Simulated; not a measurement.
Sn7Ir3: what a change does to the field gradients

Base: an entry of the Crystallography Open Database (COD), ions relaxed with PBE at fixed cell.

```
Sn Ir
1.0
    -4.67645    4.67645    4.67645
     4.67645   -4.67645    4.67645
     4.67645    4.67645   -4.67645
Sn Ir
14 6
Direct
  0.50000 0.75000 0.25000
  0.75000 0.50000 0.25000
  0.50000 0.25000 0.75000
  0.25000 0.50000 0.75000
  0.25000 0.75000 0.50000
  0.75000 0.25000 0.50000
  0.33028 0.33028 0.33028
  0.33028 0.00000 0.00000
  0.00000 0.00000 0.66972
  0.00000 0.33028 0.00000
  0.66972 0.00000 0.00000
  0.66972 0.66972 0.66972
  0.00000 0.66972 0.00000
  0.00000 0.00000 0.33028
  0.00000 0.34251 0.34251
  0.34251 0.00000 0.34251
  0.00000 0.65749 0.65749
  0.65749 0.00000 0.65749
  0.34251 0.34251 0.00000
  0.65749 0.65749 0.00000
```

Sites (sets of like atoms) are named by element and the number of their first atom in this list.

The numbers come from a DFT calculation (PBE, plane waves and PAW, scalar-relativistic, 420 eV cutoff, Γ-centred 5×5×5 k-points, Fermi–Dirac smearing 0.05 eV).

Gradients in 10²¹ V/m²:

```
site               atoms  V_zz base  η base  V_zz variant  η variant
 Sn1                1, 3     -10.59    0.00        -11.00       0.00
 Sn2          2, 4, 5, 6     -10.59    0.00        -10.50       0.02
 Sn7  7, 8, 9, 10, 11, …       1.50    0.00          1.22       0.54
Ir15              15, 17      -0.68    0.00         -4.32       0.00
Ir16      16, 18, 19, 20      -0.68    0.00         -3.42       0.29
```

Q: Which change was made?
A. x compressed by 2 %, ions relaxed
B. atom 20 (Ir) moved by 0.10 Å along (0.100, 0.000, 0.000) Å
C. volume scaled by 0.99, ions relaxed
D. volume scaled by 1.02, ions relaxed

A: A. It leaves 5 symmetry-distinct sites where the base has 3, which no other option does. The largest change of V_zz along a kept axis is on Ir15, from -0.68 to -4.32. In per cent, |V_zz| changes by -1 to +4 on Sn (all sites that start above 2). Where |V_zz| stays above 0.1 and the axes keep their order, η moves most on Sn7, from 0.00 to 0.54. On Ir16 the largest principal value lies along another axis in the second run, so the two V_zz can't be compared directly.

The run finds no gap above 0.1 eV (a metal, or nearly one), so the gradients can move by 10 % or more with the k-mesh. Spin–orbit coupling is left out, which by the program's warning shifts gradients at and beside heavy atoms such as Ir by some per cent, and by up to a factor of two.
For the base: At this cell the PBE pressure is 7 GPa, so with PBE the cell would grow if it were relaxed.
For the variant: At this changed cell the PBE pressure is 10 GPa.

Timing: 5 timed runs behind this (inputs of 20 atoms) took 30 s to 2.8 min of wall time each (median 45 s), on 4 threads of Arm Neoverse V1. Launch command: `dft run input.yaml --threads 4 --pin off --max-ram 8192MiB --backend cpu --events-out ev --progress --plain --runs-dir out`. The hosts were shared, so the times are rough. The program was a development build.
